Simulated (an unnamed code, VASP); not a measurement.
# CsH: VASP beside the unnamed code

```
Cs H
1.0
     0.00000    3.18800    3.18800
     3.18800    0.00000    3.18800
     3.18800    3.18800    0.00000
Cs H
1 1
Direct
  0.00000 0.00000 0.00000
  0.50000 0.50000 0.50000
```

Alike in both runs: task single point; functional PBE; k mesh 4 × 4 × 4; occupations gaussian, width 0.1 eV; no spin polarisation.

```csv
,VASP,unnamed code
version,VASP 6.6.1,unnamed code
potentials or method,"VASP PAW PBE potentials, release 64 (Cs_sv, H)","scalar-relativistic, plane waves, PAW"
plane-wave cutoff (eV),520,420
valence electrons in the cell,10,10
```

VASP gave:

* gap on the k mesh at the Fermi level (eV): 2.31
* least direct gap on the mesh (eV): 2.31
* pressure (GPa): 0.3

**Question.** What did the unnamed code give for the same quantities?

**Answer.** gap on the k mesh at the Fermi level (eV): 2.33; least direct gap on the mesh (eV): 2.33; pressure (GPa): 0.3.

The functional is the same, so the differences come from potentials, cutoffs and numerics.

Caveats: the k mesh is coarse (spacing up to 0.43 Å⁻¹), so the values aren't converged; spin-orbit coupling is left out, which moves the levels of the heavy elements. A k mesh can miss the band edges. PBE gaps usually lie below the measured ones, often by a third to a half.

Run times:

- unnamed code: 1.3 s of wall time on 1 thread (processor not recorded), started by `dft run input.yaml --threads 1 --pin off --max-ram 1331MiB --backend cpu --events-out ev --progress --plain --runs-dir out`.

Each time is that of a single run on a host shared with other jobs, which can slow it. A run may also have computed things that aren't shown. The unnamed code was a development build. These times show the scale of the cost.
